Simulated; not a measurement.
The system is MoPt.

```
Pt Mo
1.0
     2.82147    0.00000    0.00000
    -1.41074    2.44347    0.00000
     0.00000    0.00000    4.52709
Pt Mo
1 1
Direct
  0.33333 0.66667 0.50000
  0.66667 0.33333 0.00000
```

The cell comes from a database or a generator and needn't be the stable form of this composition.

Base run:

```yaml
Program: an electronic-structure code
Functional: PBEsol
Potentials_or_basis: all-electron LAPW, scalar-relativistic
Cutoff: 259 eV (chosen from the basis error)
Basis_error_allowed: 0.001 eV/atom
k_mesh: 11 × 11 × 6
Occupations: fermi-dirac, width 0.05 eV
Spin: no spin polarisation
```

Its results: band gap on the k mesh none (metal or under the smearing width); pressure -10.9 GPa.

Problem. The run is repeated on the same cell with these changes: functional from PBEsol to RPBE; occupations from fermi-dirac, width 0.05 eV to gaussian, width 0.02 eV. What comes out?

Solution. Band gap on the k mesh none (metal or under the smearing width); pressure 1.8 GPa.

Wall times with 2 atoms in the input: PBEsol single point, 48 s on one thread of Arm Neoverse V2; RPBE single point, 95 s on one thread of Arm Neoverse N1. This isn't a like-for-like benchmark. The hosts were shared with other jobs. The program was a development build.
